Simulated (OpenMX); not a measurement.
# HgS (F-43m) in OpenMX: further runs, part 2 of 2

OpenMX 3.8.5. The steps go on from the part before.

### Step 3. Single point, LDA, 25.05 Å³/atom

Input file HgS.dat:

```
System.CurrrentDirectory             ./
System.Name                          HgS
DATA.PATH                            ./DFT_DATA13
level.of.stdout                      1
level.of.fileout                     0
Species.Number                       2
<Definition.of.Atomic.Species
  Hg  Hg8.0-s3p2d2f1         Hg_CA13
  S   S7.0-s2p2d1f1          S_CA13
Definition.of.Atomic.Species>

Atoms.Number                         2
Atoms.SpeciesAndCoordinates.Unit     FRAC
<Atoms.SpeciesAndCoordinates
    1  Hg    0.0000000000    0.0000000000    0.0000000000   9.000  9.000
    2  S     0.7500000000    0.7500000000    0.7500000000   3.000  3.000
Atoms.SpeciesAndCoordinates>

Atoms.UnitVectors.Unit               Ang
<Atoms.UnitVectors
     0.0000000000    2.9258500000    2.9258500000
     2.9258500000    0.0000000000    2.9258500000
     2.9258500000    2.9258500000    0.0000000000
Atoms.UnitVectors>

scf.XcType                           LDA
scf.SpinPolarization                 off
scf.ElectronicTemperature            580.226
scf.energycutoff                     500.0
scf.maxIter                          100
scf.EigenvalueSolver                 band
scf.Kgrid                            9 9 9
scf.Mixing.Type                      rmm-diisk
scf.Init.Mixing.Weight               0.05
scf.Min.Mixing.Weight                0.001
scf.Max.Mixing.Weight                0.3
scf.Mixing.History                   25
scf.Mixing.StartPulay                8
scf.criterion                        1.0e-8
MD.Type                              nomd
```

Potentials or basis: OpenMX 2013 LDA set, Hg8.0-s3p2d2f1, S7.0-s2p2d1f1, fixed grid of 45 × 45 × 45 points.

Started as:

```bash
$ openmx HgS.dat -nt 1 > HgS.std
```

HgS.out:

```text
Required cutoff energy (Ryd) for 3D-grids = 500.0000
      Used cutoff energy (Ryd) for 3D-grids = 490.3252, 490.3252, 490.3252
  Num. of grids of a-, b-, and c-axes = 45, 45, 45

  Num.Grid1.    45
  Num.Grid2.    45
  Num.Grid3.    45

  Cell_Volume =    338.051350248554 (Bohr^3)
  GridVol     =      0.003709754187 (Bohr^3)
  Cell vectors (bohr) of the grid cell (gtv)
    gtv_a =  0.000000000000,  0.122867884082,  0.122867884082
    gtv_b =  0.122867884082,  0.000000000000,  0.122867884082
    gtv_c =  0.122867884082,  0.122867884082,  0.000000000000
    |gtv_a| =  0.173761428049
    |gtv_b| =  0.173761428049
    |gtv_c| =  0.173761428049

***********************************************************

***********************************************************
                  SCF history at MD= 1
***********************************************************

   SCF=   1  NormRD=  1.000000000000  Uele= -21.783873234401
   SCF=   2  NormRD=  0.793388704490  Uele= -21.859031336297
   SCF=   3  NormRD=  0.588181676646  Uele= -22.018923685068
   SCF=   4  NormRD=  0.322083579013  Uele= -22.261261898242
   SCF=   5  NormRD=  0.220544923280  Uele= -22.334743558602
[... 197 lines left out ...]
            multiple
  s           0    0.903197715  0.903197715   1.806395430   0.000000000
   sum over m      0.903197715  0.903197715   1.806395430   0.000000000
  s           1   -0.013240728 -0.013240728  -0.026481456   0.000000000
   sum over m     -0.013240728 -0.013240728  -0.026481456   0.000000000
   sum over m+mul  0.889956987  0.889956987   1.779913974   0.000000000
  px          0    0.719728702  0.719728702   1.439457405   0.000000000
  py          0    0.719729052  0.719729052   1.439458105   0.000000000
  pz          0    0.719729095  0.719729095   1.439458189   0.000000000
   sum over m      2.159186850  2.159186850   4.318373699   0.000000000
  px          1   -0.010354589 -0.010354589  -0.020709179   0.000000000
  py          1   -0.010354549 -0.010354549  -0.020709097   0.000000000
  pz          1   -0.010354546 -0.010354546  -0.020709093   0.000000000
   sum over m     -0.031063684 -0.031063684  -0.062127369   0.000000000
   sum over m+mul  2.128123165  2.128123165   4.256246331   0.000000000
  d3z^2-r^2   0    0.012796199  0.012796199   0.025592398   0.000000000
  dx^2-y^2    0    0.012796217  0.012796217   0.025592433   0.000000000
  dxy         0    0.017348444  0.017348444   0.034696888   0.000000000
  dxz         0    0.017348446  0.017348446   0.034696892   0.000000000
  dyz         0    0.017348469  0.017348469   0.034696939   0.000000000
   sum over m      0.077637775  0.077637775   0.155275550   0.000000000
   sum over m+mul  0.077637775  0.077637775   0.155275550   0.000000000
  f5z^2-3r^2  0   -0.000615076 -0.000615076  -0.001230152   0.000000000
  f5xz^2-xr^2 0   -0.001049888 -0.001049888  -0.002099776   0.000000000
  f5yz^2-yr^2 0   -0.001049897 -0.001049897  -0.002099793   0.000000000
  fzx^2-zy^2  0   -0.001310735 -0.001310735  -0.002621470   0.000000000
  fxyz        0    0.001727676  0.001727676   0.003455352   0.000000000
  fx^3-3*xy^2 0   -0.000875965 -0.000875965  -0.001751931   0.000000000
  f3yx^2-y^3  0   -0.000875957 -0.000875957  -0.001751913   0.000000000
   sum over m     -0.004049842 -0.004049842  -0.008099684   0.000000000
   sum over m+mul -0.004049842 -0.004049842  -0.008099684   0.000000000

***********************************************************
       xyz-coordinates (Ang) and forces (Hartree/Bohr)
***********************************************************

<coordinates.forces
  2
    1    Hg     0.00000   0.00000   0.00000   0.000000127541 -0.000000019864  0.000000035888
    2     S     4.38878   4.38878   4.38878  -0.000000127550  0.000000019857 -0.000000035896
coordinates.forces>

***********************************************************
       Fractional coordinates of the final structure
***********************************************************

     1     Hg     0.00000000000000   0.00000000000000   0.00000000000000
     2      S     0.75000000000000   0.75000000000000   0.75000000000000
```

HgS.std:

```text
*******************************************************
 Welcome to OpenMX   Ver. 3.8.5
 Copyright (C), 2002-2014, T. Ozaki
 OpenMX comes with ABSOLUTELY NO WARRANTY.
 This is free software, and you are welcome to
 redistribute it under the constitution of the GNU-GPL.
*******************************************************
[... 203 lines left out ...]
  Uzs   =       0.000000000000
  Uzo   =       0.000000000000
  Uef   =       0.000000000000
  UvdW  =       0.000000000000
  Utot  =    -137.846728378390

*******************************************************
             MD or geometry opt. at MD = 1
*******************************************************

outputting data on grids to files...

The calculation was normally finished.
```

Results:

- Free energy: -3751.0011 eV
- Band gap on the k mesh: none (metal or under the smearing width)
- Mulliken charges: Hg +0.18; S -0.18 e

Caveat: Mulliken charges move with the basis; the basis of atomic orbitals isn't converged, which shifts pressures, moduli and gaps.

### Step 4. Single point, LDA, 24.55 Å³/atom (volume scaled by 0.98)

Edit HgS.dat of step 3 so:

```diff
@@ -20,5 +20,5 @@
 <Atoms.UnitVectors
-     0.0000000000    2.9258500000    2.9258500000
-     2.9258500000    0.0000000000    2.9258500000
-     2.9258500000    2.9258500000    0.0000000000
+     0.0000000000    2.9062128311    2.9062128311
+     2.9062128311    0.0000000000    2.9062128311
+     2.9062128311    2.9062128311    0.0000000000
 Atoms.UnitVectors>
@@ -28,3 +28,2 @@
 scf.ElectronicTemperature            580.226
-scf.energycutoff                     500.0
 scf.maxIter                          100
@@ -40 +39,3 @@
 MD.Type                              nomd
+scf.Ngrid                            45 45 45
+scf.energycutoff                     500.0
```

Started as:

```bash
$ openmx HgS.dat -nt 1 > HgS.std
```

It converged, with:

```
Free energy            : -3750.9966 eV
Band gap on the k mesh : none (metal or under the smearing width)
Mulliken charges       : Hg +0.18; S -0.18 e
```

Caveat: Mulliken charges move with the basis; the basis of atomic orbitals isn't converged, which shifts pressures, moduli and gaps.

### Step 5. Single point, LDA, 25.55 Å³/atom (volume scaled by 1.02)

Edit HgS.dat of step 4 so:

```diff
@@ -20,5 +20,5 @@
 <Atoms.UnitVectors
-     0.0000000000    2.9062128311    2.9062128311
-     2.9062128311    0.0000000000    2.9062128311
-     2.9062128311    2.9062128311    0.0000000000
+     0.0000000000    2.9452270548    2.9452270548
+     2.9452270548    0.0000000000    2.9452270548
+     2.9452270548    2.9452270548    0.0000000000
 Atoms.UnitVectors>
```

Started as:

```bash
$ openmx HgS.dat -nt 1 > HgS.std
```

The run converged. Its results:

| Property | Result |
| --- | --- |
| Free energy | -3750.9969 eV |
| Band gap on the k mesh | none (metal or under the smearing width) |
| Mulliken charges | Hg +0.19; S -0.19 e |

Caveat: Mulliken charges move with the basis; the basis of atomic orbitals isn't converged, which shifts pressures, moduli and gaps.

### Step 6. Single point, LDA, 24.05 Å³/atom (volume scaled by 0.96)

Edit HgS.dat of step 5 so:

```diff
@@ -20,5 +20,5 @@
 <Atoms.UnitVectors
-     0.0000000000    2.9452270548    2.9452270548
-     2.9452270548    0.0000000000    2.9452270548
-     2.9452270548    2.9452270548    0.0000000000
+     0.0000000000    2.8863066391    2.8863066391
+     2.8863066391    0.0000000000    2.8863066391
+     2.8863066391    2.8863066391    0.0000000000
 Atoms.UnitVectors>
```

Potentials or basis: OpenMX 2013 LDA set, Hg8.0-s3p2d2f1, S7.0-s2p2d1f1, fixed grid of 45 × 45 × 45 points.

Started as:

```bash
$ openmx HgS.dat -nt 1 > HgS.std
```

The run converged. Its results:

```yaml
Free_energy: -3750.9830 eV
Band_gap_on_the_k_mesh: none (metal or under the smearing width)
Mulliken_charges: Hg +0.17; S -0.17 e
```

Caveat: Mulliken charges move with the basis; the basis of atomic orbitals isn't converged, which shifts pressures, moduli and gaps.

### Step 7. Single point, LDA, 26.05 Å³/atom (volume scaled by 1.04)

Edit HgS.dat of step 6 so:

```diff
@@ -20,5 +20,5 @@
 <Atoms.UnitVectors
-     0.0000000000    2.8863066391    2.8863066391
-     2.8863066391    0.0000000000    2.8863066391
-     2.8863066391    2.8863066391    0.0000000000
+     0.0000000000    2.9643524417    2.9643524417
+     2.9643524417    0.0000000000    2.9643524417
+     2.9643524417    2.9643524417    0.0000000000
 Atoms.UnitVectors>
```

Started as:

```bash
$ openmx HgS.dat -nt 1 > HgS.std
```

Results (log left out):

| Item | Value |
| --- | --- |
| Free energy | -3750.9858 eV |
| Band gap on the k mesh | none (metal or under the smearing width) |
| Mulliken charges | Hg +0.19; S -0.19 e |

Caveat: Mulliken charges move with the basis; the basis of atomic orbitals isn't converged, which shifts pressures, moduli and gaps.

### Step 8. Single point, LDA, 23.54 Å³/atom (volume scaled by 0.94)

Edit HgS.dat of step 7 so:

```diff
@@ -20,5 +20,5 @@
 <Atoms.UnitVectors
-     0.0000000000    2.9643524417    2.9643524417
-     2.9643524417    0.0000000000    2.9643524417
-     2.9643524417    2.9643524417    0.0000000000
+     0.0000000000    2.8661220162    2.8661220162
+     2.8661220162    0.0000000000    2.8661220162
+     2.8661220162    2.8661220162    0.0000000000
 Atoms.UnitVectors>
```

Started as:

```bash
$ openmx HgS.dat -nt 1 > HgS.std
```

Results (log left out):

| Item | Value |
| --- | --- |
| Free energy | -3750.9587 eV |
| Band gap on the k mesh | none (metal or under the smearing width) |
| Mulliken charges | Hg +0.16; S -0.16 e |

Caveat: Mulliken charges move with the basis; the basis of atomic orbitals isn't converged, which shifts pressures, moduli and gaps.

### Step 9. Single point, LDA, 26.55 Å³/atom (volume scaled by 1.06)

Edit HgS.dat of step 8 so:

```diff
@@ -20,5 +20,5 @@
 <Atoms.UnitVectors
-     0.0000000000    2.8661220162    2.8661220162
-     2.8661220162    0.0000000000    2.8661220162
-     2.8661220162    2.8661220162    0.0000000000
+     0.0000000000    2.9832341765    2.9832341765
+     2.9832341765    0.0000000000    2.9832341765
+     2.9832341765    2.9832341765    0.0000000000
 Atoms.UnitVectors>
```

Potentials or basis: OpenMX 2013 LDA set, Hg8.0-s3p2d2f1, S7.0-s2p2d1f1, fixed grid of 45 × 45 × 45 points.

Started as:

```bash
$ openmx HgS.dat -nt 1 > HgS.std
```

Hardware: 1 thread of Arm Neoverse V2, shared host.

It converged, with:

- Free energy: -3750.9681 eV
- Band gap on the k mesh: none (metal or under the smearing width)
- Mulliken charges: Hg +0.20; S -0.20 e

Caveat: Mulliken charges move with the basis; the basis of atomic orbitals isn't converged, which shifts pressures, moduli and gaps.

### Step 10. Equation of state, LDA

No new run: the results of the series are fitted here.

The run converged. Its results:

```yaml
Equilibrium_volume: 25.05 Å³/atom
Bulk_modulus: 66 GPa
Pressure_derivative_of_the_bulk_modulus: 5.2
```

Energy against volume, from the lowest point:
| volume (Å³/atom) | energy (meV/atom) |
| --- | --- |
| 23.544 | 21.16 |
| 24.045 | 9.04 |
| 24.546 | 2.23 |
| 25.047 | 0.00 |
| 25.548 | 2.06 |
| 26.049 | 7.62 |
| 26.550 | 16.49 |

Caveat: volumes in these bases differ from converged ones by about 1 %, for some elements by several; the basis of atomic orbitals isn't converged, which shifts pressures, moduli and gaps.
